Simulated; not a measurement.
# An input for MoH4O5

```yaml
crystal:
  lattice:
    - [6.851926, 0.0, 0.0]
    - [0.0, 3.997012, 0.0]
    - [-0.164996, 0.0, 7.849023]
  atoms:
    - { symbol: H, position: [0.45496, 0.091509, 0.069702] }
    - { symbol: H, position: [0.584208, 0.934345, 0.928552] }
    - { symbol: H, position: [0.584208, 0.065655, 0.428552] }
    - { symbol: H, position: [0.45496, 0.908491, 0.569702] }
    - { symbol: H, position: [0.331073, 0.605498, 0.870451] }
    - { symbol: H, position: [0.647242, 0.356606, 0.683169] }
    - { symbol: H, position: [0.647242, 0.643394, 0.183169] }
    - { symbol: H, position: [0.331073, 0.394502, 0.370451] }
    - { symbol: Mo, position: [0.993598, 0.5848, 0.717247] }
    - { symbol: Mo, position: [0.993598, 0.4152, 0.217247] }
    - { symbol: O, position: [0.999631, 0.488312, 0.995569] }
    - { symbol: O, position: [0.999631, 0.511688, 0.495569] }
    - { symbol: O, position: [0.503993, 0.878596, 0.025197] }
    - { symbol: O, position: [0.503993, 0.121404, 0.525197] }
    - { symbol: O, position: [0.985648, 0.023809, 0.737698] }
    - { symbol: O, position: [0.985648, 0.976191, 0.237698] }
    - { symbol: O, position: [0.270953, 0.533708, 0.761428] }
    - { symbol: O, position: [0.717317, 0.52212, 0.756587] }
    - { symbol: O, position: [0.717317, 0.47788, 0.256587] }
    - { symbol: O, position: [0.270953, 0.466292, 0.261428] }
kpoints:
  mp_grid: { grid: [4, 6, 3] }
scf:
  occupations: { method: fermi_dirac, width: 0.3 }
  n_extra_bands: 0
  max_iter: 100
hamiltonian:
  xc: pbe
  pseudopotentials: { kind: paw }
output:
  forces: true
  stress: true
  populations: true
  efg:
    quadrupole_moments_barn: { H: 0.00285783, Mo: -0.022, O: -0.02558 }
    contact_densities: true
```

```sh
dft run input.yaml --threads 1 --pin off --max-ram 2560MiB --backend cpu --events-out ev --progress --plain --runs-dir out
```

(1) What happens when this input is run?

Answers

(1) The input was rejected before any iteration. The input holds no extra empty bands under a smearing of 0.3 eV. The program says:

```
Error: inconsistent input (scf.n_extra_bands, scf.occupations.method): n_bands = 48 leaves no empty band above the 48 bands per channel that the deck's 96 electrons occupy, and the occupations search for the Fermi level (a smearing at a finite width, or tetrahedra): a level found among occupied bands alone can fill a metal as an insulator; raise scf.n_extra_bands until at least 49 bands are solved (omitted, it auto-derives to 73) (see scf.n_extra_bands in the input reference)
```

Against a sound input the change was `scf.n_extra_bands`: not typed → 0; `scf.occupations`: {method: fermi_dirac, width: 0.02} → {method: fermi_dirac, width: 0.3}; `scf.max_iter`: not typed → 100.

With the sound settings the run converges and gives V_zz (10²¹ V/m²) H1 3.82 (η 0.11), H2 4.14 (η 0.08), H5 3.63 (η 0.04), H6 3.23 (η 0.03), Mo -10.59 (η 0.39), O11 -3.10 (η 0.58), among others; a site carries the number of its first atom in the input. The largest force is 0.9 eV/Å, so the atoms aren't at the calculated equilibrium and relaxing them would move these values. Without spin–orbit coupling (the program notes it for Mo) the gradients can shift by some per cent, and by up to a factor of two, as the program warns. The lattice is static: at room temperature water may turn and average the couplings of its hydrogen.
